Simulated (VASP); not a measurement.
# CrI2 (Cmc2_1) in VASP: further runs

One crystal, CrI2, is run at these levels: PBEsol+U; tasks: single point.

All numbers are computed with VASP 6.6.1; they aren't measurements. Logs are shortened: lines on timing, memory, paths and dates and some standing lists are left out, and cuts for length are marked.

**1. The structure**

The structure is orthorhombic, space group Cmc2_1 (No. 36). The conventional cell has a = 3.915 Å, b = 7.560 Å, c = 13.553 Å, α = 90.00°, β = 90.00°, γ = 90.00°. Cr (site symmetry m) has 2 I at 1.90 to 1.93 Å as nearest neighbours. I (site symmetry m) has 1 Cr at 1.93 Å as nearest neighbours. I (site symmetry m) is surrounded by 1 Cr at 1.90 Å.

**2. Single point, PBEsol+U, collinear spin, ferromagnetic start**

Contents of INCAR:

```
PREC     = Accurate       # precision mode
ENCUT    = 520            # plane-wave cutoff, eV
EDIFF    = 1E-7           # SCF threshold, eV
ISMEAR   = 0              # smearing method
SIGMA    = 0.05           # smearing width, eV
LREAL    = False          # projectors in reciprocal space
LASPH    = True           # aspherical terms in the spheres
NELM     = 150            # most SCF steps
ALGO     = Normal         # electronic algorithm
ISIF     = 2              # what is computed and relaxed
LWAVE    = False          # write WAVECAR
LCHARG   = True           # write CHGCAR
ISPIN    = 2              # spin polarisation
MAGMOM   = 3 3 0 0 0 0    # initial moments
LORBIT   = 11             # projections on sites
LMAXMIX  = 4              # l up to which the mixer works
LDAU     = True           # DFT+U
LDAUTYPE = 2            
LDAUL    = 2 -1           # shell
LDAUU    = 3.5 0          # U, eV
LDAUJ    = 0 0          
LDAUPRINT= 1            
GGA      = PS             # functional
LELF     = True           # ELF
LVHAR    = True
```

Contents of KPOINTS:

```
regular mesh
0
Gamma
  7 7 2
```

Contents of POSCAR:

```
CrI2
1.0
    1.9575000600     -3.7800001200      0.0000000000
    1.9575000600      3.7800001200      0.0000000000
    0.0000000000      0.0000000000     13.5530004300
Cr I
2 4
Direct
    0.3360000000      0.6640000000      0.8800000000
    0.6640000000      0.3360000000      0.3800000000
    0.4700000000      0.5300000000      0.7590000000
    0.5300000000      0.4700000000      0.2590000000
    0.7930000000      0.2070000000      0.5000000000
    0.2070000000      0.7930000000      0.0000000000
```

Potentials or basis: VASP PAW PBE potentials, release 64 (Cr_pv, I).

Run with:

```sh
> cat potpaw_PBE.64/Cr_pv/POTCAR potpaw_PBE.64/I/POTCAR > POTCAR
> mpirun -np 1 vasp_std > vasp.out
```

OUTCAR:

```text
PREC = Accurate
   ENCUT = 520
   EDIFF = 1E-7
   ISMEAR = 0
   LREAL = False
   LASPH = True
   NELM = 150
   ISIF = 2
   ISPIN = 2
   LORBIT = 11
   GGA = PS

 ion  position               nearest neighbor table
   1  0.336  0.664  0.880-   6 1.90   3 1.93
   2  0.664  0.336  0.380-   5 1.90   4 1.93
   3  0.470  0.530  0.759-   1 1.93
   4  0.530  0.470  0.259-   2 1.93
   5  0.793  0.207  0.500-   2 1.90
   6  0.207  0.793  0.000-   1 1.90

  LATTYP: Found a base centered orthorhombic cell.
 ALAT       =     3.9150001200
 B/A-ratio  =     1.9310344849
 C/A-ratio  =     3.4618135414

  Lattice vectors:

 A1 = (   1.9575000600,  -3.7800001200,   0.0000000000)
 A2 = (   1.9575000600,   3.7800001200,   0.0000000000)
 A3 = (   0.0000000000,   0.0000000000,  13.5530004300)

Analysis of symmetry for initial positions (statically):
=====================================================================
 Subroutine PRICEL returns:
 Original cell was already a primitive cell.

 Routine SETGRP: Setting up the symmetry group for a
 base centered orthorhombic supercell.

 Subroutine GETGRP returns: Found  4 space group operations
 (whereof  2 operations were pure point group operations)
 out of a pool of  8 trial point group operations.

The static configuration has the point symmetry C_1h.
 The point group associated with its full space group is C_2v.

Analysis of symmetry for dynamics (positions and initial velocities):
=====================================================================
 Subroutine PRICEL returns:
 Original cell was already a primitive cell.

 Routine SETGRP: Setting up the symmetry group for a
 base centered orthorhombic supercell.

 Subroutine GETGRP returns: Found  4 space group operations
 (whereof  2 operations were pure point group operations)
 out of a pool of  8 trial point group operations.

The dynamic configuration has the point symmetry C_1h.
 The point group associated with its full space group is C_2v.

Analysis of structural, dynamic, and magnetic symmetry:
=====================================================================
 Subroutine PRICEL returns:
 Original cell was already a primitive cell.

 Routine SETGRP: Setting up the symmetry group for a
 base centered orthorhombic supercell.

 Subroutine GETGRP returns: Found  4 space group operations
 (whereof  2 operations were pure point group operations)
 out of a pool of  8 trial point group operations.

The overall configuration has the point symmetry C_1h.
 The point group associated with its full space group is C_2v.

 Subroutine INISYM returns: Found  4 space group operations
 (whereof  2 operations are pure point group operations),
 and found     1 'primitive' translations

----------------------------------------------------------------------------------------

                                     Primitive cell

  volume of cell :     200.5668

  direct lattice vectors                    reciprocal lattice vectors
     1.957500060 -3.780000120  0.000000000     0.255427834 -0.132275128  0.000000000
     1.957500060  3.780000120  0.000000000     0.255427834  0.132275128  0.000000000
[... 158 lines left out ...]
  o =  0.0035  v =  0.0000  0.0000  0.0000  0.0000  0.0000 -0.8544  0.0000  0.0000  0.5196  0.0000      0.0000  0.0000  0.0000  0.0000  0.0000  0.0000  0.0000  0.0000  0.0000  0.0000
  o =  0.1893  v =  0.0000  0.0000  0.0000  0.0000  0.0000  0.0000 -0.4116  0.8022  0.0000  0.4326      0.0000  0.0000  0.0000  0.0000  0.0000  0.0000  0.0000  0.0000  0.0000  0.0000
  o =  0.1955  v =  0.0000  0.0000  0.0000  0.0000  0.0000 -0.5196  0.0000  0.0000 -0.8544  0.0000      0.0000  0.0000  0.0000  0.0000  0.0000  0.0000  0.0000  0.0000  0.0000  0.0000
  o =  0.3509  v =  0.0000  0.0000  0.0000  0.0000  0.0000  0.0000 -0.7977 -0.5466  0.0000  0.2547      0.0000  0.0000  0.0000  0.0000  0.0000  0.0000  0.0000  0.0000  0.0000  0.0000
  o =  0.7258  v =  0.0000 -0.3931  0.8003  0.0000  0.4528  0.0000  0.0000  0.0000  0.0000  0.0000      0.0000  0.0000  0.0000  0.0000  0.0000  0.0000  0.0000  0.0000  0.0000  0.0000
  o =  0.7676  v = -0.5784  0.0000  0.0000 -0.8158  0.0000  0.0000  0.0000  0.0000  0.0000  0.0000      0.0000  0.0000  0.0000  0.0000  0.0000  0.0000  0.0000  0.0000  0.0000  0.0000
  o =  0.8859  v = -0.8158  0.0000  0.0000  0.5784  0.0000  0.0000  0.0000  0.0000  0.0000  0.0000      0.0000  0.0000  0.0000  0.0000  0.0000  0.0000  0.0000  0.0000  0.0000  0.0000
  o =  0.8889  v =  0.0000 -0.4729  0.2464  0.0000 -0.8460  0.0000  0.0000  0.0000  0.0000  0.0000      0.0000  0.0000  0.0000  0.0000  0.0000  0.0000  0.0000  0.0000  0.0000  0.0000
  o =  0.9032  v =  0.0000  0.7886  0.5467  0.0000 -0.2816  0.0000  0.0000  0.0000  0.0000  0.0000      0.0000  0.0000  0.0000  0.0000  0.0000  0.0000  0.0000  0.0000  0.0000  0.0000

atom =   2  type =  1  l = 2

 onsite density matrix

spin component  1

  0.8463  0.0000  0.0000  0.0558  0.0000
  0.0000  0.8726 -0.0575  0.0000 -0.0259
  0.0000 -0.0575  0.7887  0.0000 -0.0613
  0.0558  0.0000  0.0000  0.8071  0.0000
  0.0000 -0.0259 -0.0613  0.0000  0.8566

spin component  2

  0.0554  0.0000  0.0000 -0.0852  0.0000
  0.0000  0.2557 -0.0903  0.0000  0.1043
  0.0000 -0.0903  0.2268  0.0000  0.0164
 -0.0852  0.0000  0.0000  0.1436  0.0000
  0.0000  0.1043  0.0164  0.0000  0.0596

 occupancies and eigenvectors

  o =  0.0019  v =  0.0000  0.0000  0.0000  0.0000  0.0000  0.0000 -0.4407 -0.2402  0.0000  0.8649      0.0000  0.0000  0.0000  0.0000  0.0000  0.0000  0.0000  0.0000  0.0000  0.0000
  o =  0.0035  v =  0.0000  0.0000  0.0000  0.0000  0.0000 -0.8544  0.0000  0.0000 -0.5196  0.0000      0.0000  0.0000  0.0000  0.0000  0.0000  0.0000  0.0000  0.0000  0.0000  0.0000
  o =  0.1893  v =  0.0000  0.0000  0.0000  0.0000  0.0000  0.0000  0.4116  0.8022  0.0000  0.4326      0.0000  0.0000  0.0000  0.0000  0.0000  0.0000  0.0000  0.0000  0.0000  0.0000
  o =  0.1955  v =  0.0000  0.0000  0.0000  0.0000  0.0000 -0.5196  0.0000  0.0000  0.8544  0.0000      0.0000  0.0000  0.0000  0.0000  0.0000  0.0000  0.0000  0.0000  0.0000  0.0000
  o =  0.3509  v =  0.0000  0.0000  0.0000  0.0000  0.0000  0.0000  0.7977 -0.5466  0.0000  0.2547      0.0000  0.0000  0.0000  0.0000  0.0000  0.0000  0.0000  0.0000  0.0000  0.0000
  o =  0.7258  v =  0.0000  0.3931  0.8003  0.0000  0.4528  0.0000  0.0000  0.0000  0.0000  0.0000      0.0000  0.0000  0.0000  0.0000  0.0000  0.0000  0.0000  0.0000  0.0000  0.0000
  o =  0.7676  v = -0.5784  0.0000  0.0000  0.8158  0.0000  0.0000  0.0000  0.0000  0.0000  0.0000      0.0000  0.0000  0.0000  0.0000  0.0000  0.0000  0.0000  0.0000  0.0000  0.0000
  o =  0.8859  v = -0.8158  0.0000  0.0000 -0.5784  0.0000  0.0000  0.0000  0.0000  0.0000  0.0000      0.0000  0.0000  0.0000  0.0000  0.0000  0.0000  0.0000  0.0000  0.0000  0.0000
  o =  0.8889  v =  0.0000  0.4729  0.2464  0.0000 -0.8460  0.0000  0.0000  0.0000  0.0000  0.0000      0.0000  0.0000  0.0000  0.0000  0.0000  0.0000  0.0000  0.0000  0.0000  0.0000
  o =  0.9032  v =  0.0000 -0.7886  0.5467  0.0000 -0.2816  0.0000  0.0000  0.0000  0.0000  0.0000      0.0000  0.0000  0.0000  0.0000  0.0000  0.0000  0.0000  0.0000  0.0000  0.0000

 number of electron      51.9999996 magnetization       7.9182164

 Free energy of the ion-electron system (eV)
  ---------------------------------------------------
  ext. energy  EPLUGINS =         0.00000000
  ---------------------------------------------------
  free energy    TOTEN  =        -4.35745797 eV

  energy without entropy =       -4.35079331  energy(sigma->0) =       -4.35412564

 E-fermi :   4.1673     XC(G=0):  -8.5975

 val. band max:        4.1654600560   @ k =  -0.4286   0.1429   0.5000
 cond. band min:       4.1841892135   @ k =   0.4286   0.1429   0.5000
 fundamental gap:      0.0187291574
 Fermi energy:         4.1673182243

 spin component 1

 k-point     1 :       0.0000    0.0000    0.0000
  band No.  band energies     occupation
      1     -40.5290      1.00000
      2     -40.5290      1.00000
      3     -39.2771      1.00000
      4     -39.2771      1.00000
      5     -39.2420      1.00000
      6     -39.2420      1.00000
[... 1769 lines left out ...]
     33       9.3665      0.00000
     34       9.3665      0.00000

 [... further k-points ...]

------------------------ aborting loop because EDIFF is reached ----------------------------------------

  FORCE on cell =-STRESS in cart. coord.  units (eV):
  Direction    XX          YY          ZZ          XY          YZ          ZX
  --------------------------------------------------------------------------------------
  -------------------------------------------------------------------------------------
  Total        0.0753098     41.7174566    114.8066926      0.0000000      0.0000000      0.0000000
  in kB        0.6015936    333.2493876    917.1043272      0.0000000      0.0000000      0.0000000
  external PRESSURE =     416.9851028 kB  Pullay stress =       0.0000000 kB

 VOLUME and BASIS-vectors are now :
 -----------------------------------------------------------------------------
  energy-cutoff  :      520.00
  volume of cell :      200.57
      direct lattice vectors                 reciprocal lattice vectors
     1.957500060 -3.780000120  0.000000000     0.255427834 -0.132275128  0.000000000
     1.957500060  3.780000120  0.000000000     0.255427834  0.132275128  0.000000000
     0.000000000  0.000000000 13.553000430     0.000000000  0.000000000  0.073784400

 POSITION                                       TOTAL-FORCE (eV/Angst)
 -----------------------------------------------------------------------------------
      1.95750      1.23984     11.92664         0.000000     -1.018686     -2.207276
      1.95750     -1.23984      5.15014         0.000000      1.018686     -2.207276
      1.95750      0.22680     10.28673         0.000000    -10.177032    -16.506856
      1.95750     -0.22680      3.51023         0.000000     10.177032    -16.506856
      1.95750     -2.21508      6.77650         0.000000    -11.223724     18.714132
      1.95750      2.21508      0.00000         0.000000     11.223724     18.714132
 -----------------------------------------------------------------------------------
    total drift:                               -0.000000      0.000000      0.000535

  FREE ENERGIE OF THE ION-ELECTRON SYSTEM (eV)
  ---------------------------------------------------
  free  energy   TOTEN  =        -4.3574579692 eV

  energy  without entropy=       -4.3507933123  energy(sigma->0) =       -4.35412564

 total charge

# of ion       s       p       d       tot
------------------------------------------
    1        0.466   6.575   4.864  11.905
    2        0.466   6.575   4.864  11.905
    3        1.543   2.925   0.098   4.566
    4        1.543   2.925   0.098   4.566
    5        1.547   2.936   0.110   4.593
    6        1.547   2.936   0.110   4.593
--------------------------------------------------
tot          7.113  24.872  10.145  42.129

 magnetization (x)

# of ion       s       p       d       tot
------------------------------------------
    1        0.175   0.054   3.415   3.644
    2        0.175   0.054   3.415   3.644
    3       -0.003  -0.090   0.047  -0.046
    4       -0.003  -0.090   0.047  -0.046
    5       -0.003  -0.095   0.054  -0.044
    6       -0.003  -0.095   0.054  -0.044
--------------------------------------------------
tot          0.339  -0.261   7.031   7.109
```

It took 4.2 min on 1 thread of Intel Xeon 6975P-C (Granite Rapids), shared host; peak memory 0.6 GiB.

Results:

```yaml
Free_energy: -4.3575 eV
Pressure: 41.7 GPa
Largest_force: 21.822 eV/Å
Band_gap_on_the_k_mesh: none (metal or under the smearing width)
Net_moment: 7.92 μB per cell
Site_moments: Cr +3.64; I -0.05, -0.04 μB
Valence_electrons_inside_the_program's_atomic_spheres: Cr 11.90; I 4.57, 4.59
```

Forces on the atoms (eV/Å):
```
Cr    0.000  -1.019  -2.207
Cr    0.000   1.019  -2.207
I     0.000 -10.177 -16.507
I     0.000  10.177 -16.507
I     0.000 -11.224  18.714
I     0.000  11.224  18.714
```

Stress tensor (GPa, compression positive):
```
 0.06  0.00  0.00
 0.00 33.32  0.00
 0.00  0.00 91.71
```

Eigenvalues of the final occupation matrices:
```csv
site,spin,trace,eigenvalues
site 1 d,1,4.17,0.73 0.77 0.89 0.89 0.90
site 1 d,2,0.74,0.00 0.00 0.19 0.20 0.35
site 2 d,1,4.17,0.73 0.77 0.89 0.89 0.90
site 2 d,2,0.74,0.00 0.00 0.19 0.20 0.35
```

Caveat: the pressure on the cell as given is tens of GPa; the PAW data sets were made with another functional, which shifts forces and pressure a little; this functional lacks dispersion, which binds the layers, so the pressure and a relaxed spacing across them are unreliable. Spin-orbit coupling is left out, which matters for the levels of I.

**3. Single point, PBEsol+U, collinear spin, antiferromagnetic start**

INCAR: that of step 2 with these lines changed.

```diff
@@ -13,3 +13,3 @@
 ISPIN    = 2              # spin polarisation
-MAGMOM   = 3 3 0 0 0 0    # initial moments
+MAGMOM   = 3 -3 0 0 0 0   # initial moments
 LORBIT   = 11             # projections on sites
```

KPOINTS is that of step 2.

POSCAR is that of step 2.

Potentials or basis: VASP PAW PBE potentials, release 64 (Cr_pv, I).

Run with:

```sh
> cat potpaw_PBE.64/Cr_pv/POTCAR potpaw_PBE.64/I/POTCAR > POTCAR
> mpirun -np 1 vasp_std > vasp.out
```

Wall time 4.2 min (1 thread of Intel Xeon 6975P-C (Granite Rapids), shared host); peak memory 0.58 GiB.

It converged, with:

```
Free energy                                           : -4.3329 eV
Pressure                                              : 41.7 GPa
Largest force                                         : 21.774 eV/Å
Band gap on the k mesh                                : none (metal or under the smearing width)
Net moment                                            : 0.00 μB per cell
Site moments                                          : Cr +3.64, -3.64; I -0.04, +0.04 μB
Valence electrons inside the program's atomic spheres : Cr 11.90; I 4.57, 4.59
```

Forces on the atoms (eV/Å):
```
Cr    0.000  -1.010  -2.217
Cr    0.000   1.010  -2.217
I     0.000 -10.189 -16.468
I     0.000  10.189 -16.468
I     0.000 -11.178  18.685
I     0.000  11.178  18.685
```

Stress tensor (GPa, compression positive):
```
 0.01  0.00  0.00
 0.00 33.28  0.00
 0.00  0.00 91.78
```

Levels at points of the mesh, in eV from the Fermi level:
Spin up:
| k point | band 22 | band 23 | band 24 | band 25 | band 26 | band 27 | band 28 | band 29 | band 30 | band 31 |
| --- | --- | --- | --- | --- | --- | --- | --- | --- | --- | --- |
| (0.00, 0.00, 0.00) | -1.58 | -1.55 | -1.46 | -1.06 | -0.14 | 0.54 | 0.89 | 2.76 | 3.14 | 3.38 |
| (0.00, 0.00, 0.50) | -1.57 | -1.56 | -1.48 | -1.41 | -0.14 | 0.57 | 0.90 | 2.80 | 3.14 | 3.40 |
Spin down:
```tsv
k point	band 23	band 24	band 25	band 26	band 27	band 28	band 29	band 30
(0.00, 0.00, 0.00)	-1.55	-1.46	-1.06	-0.14	0.54	0.89	2.76	3.14
(0.00, 0.00, 0.50)	-1.56	-1.48	-1.41	-0.14	0.57	0.90	2.80	3.14
```

Eigenvalues of the final occupation matrices:
```csv
site,spin,trace,eigenvalues
site 1 d,1,4.17,0.72 0.77 0.89 0.89 0.90
site 1 d,2,0.75,0.00 0.00 0.19 0.20 0.35
site 2 d,1,0.75,0.00 0.00 0.19 0.20 0.35
site 2 d,2,4.17,0.72 0.77 0.89 0.89 0.90
```

Caveat: the pressure on the cell as given is tens of GPa; the PAW data sets were made with another functional, which shifts forces and pressure a little; this functional lacks dispersion, which binds the layers, so the pressure and a relaxed spacing across them are unreliable.
